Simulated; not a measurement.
One structure, 3 elements: MgS, MgSe, MgTe

Plane-wave DFT with scalar-relativistic PAW potentials, cutoff 420 eV, Γ-centred meshes chosen by cell and gap, Gaussian smearing with energies taken to zero width. Every cell was relaxed (cell and atoms) in a run of its own, within the symmetry of its start. Functional: LDA.

All members share space group F-43m and the same sites; only the element on one set of sites changes (S, Se, Te). Members needn't be the stable form of their composition. Energies over the elements, where given, are against the elements' standard states in the same functional (H₂, N₂, O₂ and halogens uncorrected, Hg as a solid). The first member:

Space group F-43m (No. 216). a = 5.592 Å, b = 5.592 Å, c = 5.592 Å, α = 90.00°, β = 90.00°, γ = 90.00°
| atom | site | symmetry | x | y | z |
| --- | --- | --- | --- | --- | --- |
| Mg | 4a | -43m | 0.0000 | 0.0000 | 0.0000 |
| S | 4c | -43m | 0.2500 | 0.2500 | 0.2500 |

| compound | V (Å³/atom) | a (Å) | gap on mesh (eV) | energy over elements (eV/atom) |
| --- | --- | --- | --- | --- |
| MgS | 21.86 | 5.592 | 3.37 | -1.455 |
| MgTe | 32.32 | 6.370 | 2.38 | -0.845 |

Q: Predict the member with Se.

A: V (Å³/atom) 25.30, a (Å) 5.871, gap on mesh (eV) 2.55, energy over elements (eV/atom) -1.238. Interpolating linearly in period between S and Te would give 27.09 Å³/atom (7.1 % too large) and a gap of 2.87 eV, with -1.150 eV/atom over the elements. Over the whole series the volume grows at each step down the group; the gap narrows; binding against the elements weakens. The p levels of the anion rise down the group and lift the valence band, the usual cause of such narrowing. Less electronegative, larger anions gain less from charge transfer and lattice energy, in line with the weaker binding.

Spin-orbit coupling is left out, which matters for the bands of heavy elements.

Run times: 7 timed runs behind this (inputs of 2 to 32 atoms) took 2.3 to 14 s of wall time each (median 11 s), on 1 to 8 threads of various Arm Neoverse and Intel Xeon processors (where recorded). Launch command of the longest: `dft run input.yaml --threads 1 --pin off --max-ram 1228MiB --backend cpu --events-out ev --progress --plain --runs-dir out`. Some hosts were shared, and the program was a development build.
